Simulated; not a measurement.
Ga2Pt:

```
CELL_PARAMETERS angstrom
0.00000 2.95550 2.95550
2.95550 0.00000 2.95550
2.95550 2.95550 0.00000
ATOMIC_POSITIONS crystal
Pt 0.00000 0.00000 0.00000
Ga 0.75000 0.75000 0.75000
Ga 0.25000 0.25000 0.25000
```

* Program: an electronic-structure code
* Task: single point
* Functional: PBEsol
* Potentials or basis: all-electron LAPW, scalar-relativistic
* Cutoff: 308 eV (chosen from the basis error)
* Basis error allowed: 0.001 eV/atom
* k mesh: 8 × 8 × 8
* Occupations: fermi-dirac, width 0.05 eV
* Spin: no spin polarisation

On this cell: pressure 0.7 GPa; largest force zero by symmetry; band gap on the k mesh none (metal or under the smearing width).

The same run follows on a disturbed copy (atoms moved at random, drawn with an rms of 0.05 Å):

```xyz
3
Lattice="0.0000 2.9555 2.9555 2.9555 0.0000 2.9555 2.9555 2.9555 0.0000" Properties=species:S:1:pos:R:3 pbc="T T T"
Pt   -0.0042   -0.0320   -0.0302
Ga    4.4003    4.4519    4.4525
Ga    1.4621    1.4827    1.4380
```

What does the disturbed cell give?

The energy (extrapolated to zero smearing) moves by +5.8 meV/atom; pressure 0.9 GPa; largest force 0.396 eV/Å; band gap on the k mesh none (metal or under the smearing width).

Forces on the atoms (eV/Å):
```
Pt  -0.118  0.346  0.152
Ga   0.101 -0.209 -0.278
Ga   0.018 -0.137  0.126
```

Stress tensor (GPa, compression positive):
```
 0.95  1.54  0.33
 1.54  0.87 -0.36
 0.33 -0.36  0.97
```

Run times: of two timed runs behind this (PBEsol single point; inputs of 3 atoms), the shorter took 10 s of wall time and the longer 2.7 min, on 2 threads of Arm Neoverse V2. Launch command: `dft run input.yaml --threads 2 --pin off --max-ram 8192MiB --backend cpu --events-out ev --progress --plain --runs-dir out`. The hosts were shared with other jobs. The program was a development build.
